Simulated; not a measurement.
Runs of the program on MnSe. It takes space group Fm-3m (No. 225, cubic). The conventional cell has a = 5.469 Å, b = 5.469 Å, c = 5.469 Å, α = 90.00°, β = 90.00°, γ = 90.00°. Around Se (site symmetry m-3m) lie 6 Mn at 2.73 Å. Around Mn (site symmetry m-3m) lie 6 Se at 2.73 Å. The cell is a database's computed one.

```csv
task,level,U,cell,k mesh,cutoff (eV),gap on the mesh (eV),pressure (GPa),moment (μB),relaxed volume (Å³/atom)
relaxation of cell and atoms,PBEsol,-,relaxed,8 × 8 × 8,-,-,0.0,4.53,18.35
relaxation of cell and atoms,PBEsol+D4,-,relaxed,8 × 8 × 8,-,-,0.0,4.30,17.46
density of states,PBEsol+U,Mn d U = 2 eV,as given,8 × 8 × 8,232,none,-1.5,4.99,-
density of states,PBEsol+U,Mn d U = 8 eV,as given,8 × 8 × 8,232,(b),3.3,(a),-
band structure,PBEsol,-,as given,6 × 6 × 6,232,-,-6.7,4.64,-
```

Alike in all rows: potentials or basis all-electron LAPW, scalar-relativistic; spin collinear, ferromagnetic start; smearing fermi-dirac 0.05 eV; basis error allowed 0.001 eV/atom.

Question: Fill in the values left out.

Answer: (a) 5.00; (b) 0.23.

Caveats: a cell with one magnetic atom can't hold antiferromagnetic order, which such compounds often take; the magnetic state may not be the lowest (some runs); U is the effective U less J, on atomic orbitals that reach past the spheres (some runs); the k mesh is thin for a metal, which can move the energy by tens of meV per atom (some runs); semilocal functionals often make such compounds metallic where correlation or magnetic order opens a gap, which also shifts bond lengths (some runs).

A k mesh can miss the band edges, and the runs leave out spin-orbit coupling on Se.

A gap of «none» marks a metal or a gap under the smearing width.

Not every run made on this cell is shown here.

Timing: 5 timed runs behind this (inputs of 2 atoms) took 8 to 40 s of wall time each (median 12 s), on 2 threads of Arm Neoverse V1 or Arm Neoverse V2. For example: PBEsol band structure, 8 s; PBEsol cell relaxation, 36 s; PBEsol+D4 cell relaxation, 40 s. Launch command: `dft run input.yaml --threads 2 --pin off --max-ram 6144MiB --backend cpu --events-out ev --progress --plain --runs-dir out`. The times give a sense of scale, and aren't a controlled comparison. The hosts were shared, and the program was a development build.
